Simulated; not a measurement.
**ZrGeS: pressure against volume**

A database entry relaxed whole under r2SCAN (P4/nmm):

```yaml
crystal:
  lattice:
    - [3.63984, 0.00000, 0.00000]
    - [0.00000, 3.63984, 0.00000]
    - [0.00000, 0.00000, 8.06838]
  atoms:
    - { symbol: Zr, position: [0.00000, 0.50000, 0.27488] }
    - { symbol: Zr, position: [0.50000, 0.00000, 0.72512] }
    - { symbol: Ge, position: [0.00000, 0.00000, 0.00000] }
    - { symbol: Ge, position: [0.50000, 0.50000, 0.00000] }
    - { symbol: S, position: [0.00000, 0.50000, 0.62138] }
    - { symbol: S, position: [0.50000, 0.00000, 0.37862] }
```

The cell was scaled uniformly, its shape held, and the atoms relaxed at each volume with plane-wave PAW DFT (r2SCAN, 500 eV, 9×9×4 Γ-centred mesh, fermi-dirac occupations of width 0.100 eV; no spin, no spin-orbit coupling). One row is withheld.

```json
{"volume (Å³/atom)": "16.747", "energy over the lowest (meV/atom)": "28.1", "pressure (GPa)": "8.99"}
{"volume (Å³/atom)": "17.103", "energy over the lowest (meV/atom)": "12.0", "pressure (GPa)": "5.66"}
{"volume (Å³/atom)": "17.459", "energy over the lowest (meV/atom)": "?", "pressure (GPa)": "?"}
{"volume (Å³/atom)": "17.816", "energy over the lowest (meV/atom)": "0.0", "pressure (GPa)": "-0.01"}
{"volume (Å³/atom)": "18.172", "energy over the lowest (meV/atom)": "2.8", "pressure (GPa)": "-2.42"}
{"volume (Å³/atom)": "18.528", "energy over the lowest (meV/atom)": "10.7", "pressure (GPa)": "-4.58"}
{"volume (Å³/atom)": "18.885", "energy over the lowest (meV/atom)": "23.2", "pressure (GPa)": "-6.52"}
```

Question: Fit the pressures of the other rows to the third-order Birch-Murnaghan form.

Answer: With f = [(V₀/V)^(2/3) − 1]/2 and P = 3B₀f(1 + 2f)^(5/2)[1 + 3(B₀′ − 4)f/2], least squares gives V₀ = 17.81 Å³ an atom, B₀ = 127 GPa and B₀′ = 4.4; the rows miss the fit by less than 0.01 GPa. The slope of the energies differs from these pressures by less than 0.05 GPa.

Question: What does the withheld row hold?

Answer: The fit gives 2.67 GPa at 17.459 Å³; the run gave 2.67 GPa and 2.8 meV an atom.

Caveats: the shape of the cell was held, so B₀ is an upper bound where the axes differ in stiffness; 0 K, fixed nuclei; the symmetry was kept, and this need not be the phase that is stable at 0 K; one mesh for all volumes; pressure is positive in compression.

Cost: 8 timed runs behind this (inputs of 6 atoms) took 47 to 99 s of wall time each (median 68 s), on 2 threads of Arm Neoverse V1. Launch command: `dft run input.yaml --threads 2 --pin off --max-ram 5632MiB --backend cpu --events-out ev --progress --plain --runs-dir out`. The hosts were shared with other jobs. The program was a development build.
